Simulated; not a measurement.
# MnNi3 (Pm-3m) on spinors, without spin–orbit coupling

Geometry: a structure as deposited in COD; nothing is relaxed.

Settings: PBE, 8×8×8 k mesh, Fermi–Dirac smearing of 0.03 eV. PAW means the program on its default frozen-core files. Site moments are integrated in spheres about the atoms.

Input of the first run:

```yaml
crystal:
  lattice:
    - [3.593, 0.0, 0.0]
    - [0.0, 3.593, 0.0]
    - [0.0, 0.0, 3.593]
  atoms:
    - { symbol: Mn, position: [0.0, 0.0, 0.0], spin: 3.3, spin_axis: [0.0, 0.0, 1.0] }
    - { symbol: Ni, position: [0.0, 0.5, 0.5], spin: 0.6, spin_axis: [0.0, 0.0, 1.0] }
    - { symbol: Ni, position: [0.5, 0.0, 0.5], spin: 0.6, spin_axis: [0.0, 0.0, 1.0] }
    - { symbol: Ni, position: [0.5, 0.5, 0.0], spin: 0.6, spin_axis: [0.0, 0.0, 1.0] }
magnetization:
  noncollinear: true
kpoints:
  mp_grid: { grid: [8, 8, 8] }
scf:
  occupations: { method: fermi_dirac, width: 0.03 }
  lower_state_search: "off"
hamiltonian:
  xc: pbe
  pseudopotentials: { kind: paw }
output:
  eigenvalues: false
  write_density: true
  write_potential: true
  elf: true
  volumetric_format: npy
```

Command: `dft run input.yaml --threads 2 --pin off --max-ram 6144MiB --backend cpu --events-out ev --progress --plain --runs-dir out`

The input for «Ni2 and Ni3 and Ni4 tilted by 20° from z and held» by PAW differs from it in these lines, output keys apart:

```diff
-    - { symbol: Ni, position: [0.0, 0.5, 0.5], spin: 0.6, spin_axis: [0.0, 0.0, 1.0] }
-    - { symbol: Ni, position: [0.5, 0.0, 0.5], spin: 0.6, spin_axis: [0.0, 0.0, 1.0] }
-    - { symbol: Ni, position: [0.5, 0.5, 0.0], spin: 0.6, spin_axis: [0.0, 0.0, 1.0] }
+    - { symbol: Ni, position: [0.0, 0.5, 0.5], spin: 0.6, spin_axis: [0.34202014, 0.0, 0.93969262] }
+    - { symbol: Ni, position: [0.5, 0.0, 0.5], spin: 0.6, spin_axis: [0.34202014, 0.0, 0.93969262] }
+    - { symbol: Ni, position: [0.5, 0.5, 0.0], spin: 0.6, spin_axis: [0.34202014, 0.0, 0.93969262] }
+  spin_locking: { lock_directions: true }
+  max_iter: 150
```

The runs use spinors without spin–orbit coupling, and in-plane angles count from x. In the held states a penalty keeps the direction of every atom that starts with a moment, the untilted ones along z, with sizes free, and the energy is taken at the target. Energies count from the run that starts parallel.

```json
{"state": "parallel moments on spinors", "ΔF PAW (meV/atom)": "0.0", "largest moment, PAW (μB)": "3.26", "size of M, PAW (μB/cell)": "5.04", "directions kept": "yes"}
{"state": "four moments towards the corners of a tetrahedron", "ΔF PAW (meV/atom)": "0.0", "largest moment, PAW (μB)": "3.26", "size of M, PAW (μB/cell)": "5.04", "directions kept": "no"}
{"state": "in-plane start at Mn1 0°, Ni2 90°, Ni3 270°, Ni4 180°", "ΔF PAW (meV/atom)": "0.0", "largest moment, PAW (μB)": "3.26", "size of M, PAW (μB/cell)": "5.04", "directions kept": "no"}
{"state": "Ni2 and Ni3 and Ni4 tilted by 20° from z and held", "ΔF PAW (meV/atom)": "+3.6", "largest moment, PAW (μB)": "3.26", "size of M, PAW (μB/cell)": "4.94", "directions kept": "yes"}
{"state": "Ni2 and Ni3 and Ni4 tilted by 50° from z and held", "ΔF PAW (meV/atom)": "?", "largest moment, PAW (μB)": "3.27", "size of M, PAW (μB/cell)": "4.39", "directions kept": "yes"}
{"state": "Ni2 and Ni3 and Ni4 tilted by 90° from z and held", "ΔF PAW (meV/atom)": "?", "largest moment, PAW (μB)": "3.22", "size of M, PAW (μB/cell)": "3.34", "directions kept": "yes"}
{"state": "start Mn1↑ Ni2↓ Ni3↓ Ni4↓ on spinors", "ΔF PAW (meV/atom)": "0.0", "largest moment, PAW (μB)": "3.26", "size of M, PAW (μB/cell)": "5.04", "directions kept": "no"}
```

Problem. Fill in "ΔF PAW (meV/atom)" for the row "Ni2 and Ni3 and Ni4 tilted by 90° from z and held".

Solution. +39.9.

Problem. Fill in "ΔF PAW (meV/atom)" for the row "Ni2 and Ni3 and Ni4 tilted by 50° from z and held".

Solution. +19.8.

For the state «Ni2 and Ni3 and Ni4 tilted by 90° from z and held», by PAW: Site moments (μB): Mn1 (0.00, 0.00, 3.22); Ni2 (0.18, 0.00, 0.00); Ni3 (0.18, 0.00, 0.00); Ni4 (0.18, 0.00, 0.00). Cell moment 3.34 μB.

The runs typed with the search for lower states off end where their start leads. These are results for the start and cell typed. The real compound can order otherwise, in a larger cell, or not at all, since semilocal functionals at zero temperature often overstate magnetism. Left out because they lost a held moment or its direction: PAW, Ni2 and Ni3 and Ni4 tilted by 130° from z and held; PAW, Ni2 and Ni3 and Ni4 tilted by 160° from z and held.

Cost: 7 timed runs behind this (inputs of 4 atoms) took 13 to 78 s of wall time each (median 25 s), on 2 threads of Intel Xeon Platinum 8581C (Emerald Rapids). The hosts were shared, and the program was a development build.
